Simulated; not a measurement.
NiS:

```xyz
4
Lattice="3.4250 0.0000 0.0000 -1.7125 2.9661 0.0000 0.0000 0.0000 5.3400" Properties=species:S:1:pos:R:3 pbc="T T T"
Ni    0.0000    0.0000    2.6700
Ni    0.0000    0.0000    0.0000
S     1.7125    0.9887    4.0050
S     0.0000    1.9774    1.3350
```

Program: an electronic-structure code. Alike in all runs: task single point; level PBEsol; potentials or basis built-in PAW; spin collinear, ferromagnetic start; cell as given; k mesh 8 × 8 × 4; cutoff (eV) 420; smearing fermi-dirac 0.05 eV.

Q: Order these runs on this cell by their pressure, lowest first.
A. fixed moment (μB) 1.0
B. fixed moment (μB) 2.0
C. fixed moment (μB) 4.0
D. fixed moment (μB) 3.0

A: A (-7.9 GPa), B (-6.2 GPa), D (-3.0 GPa), C (1.2 GPa).

Caveats: the total moment is fixed, so each spin has its own Fermi level; the PAW data sets come from PBE, with cores solved anew for the run's functional, which leaves a small shift of forces and pressure; the thresholds are loose for stress.

Time and hardware: 4 timed runs behind this (PBEsol single point; inputs of 4 atoms) needed 0.89 to 1.3 s of wall time each, on 2 threads of AMD EPYC 9R45 (Zen 5). The hosts were shared with other jobs. The program was a development build.
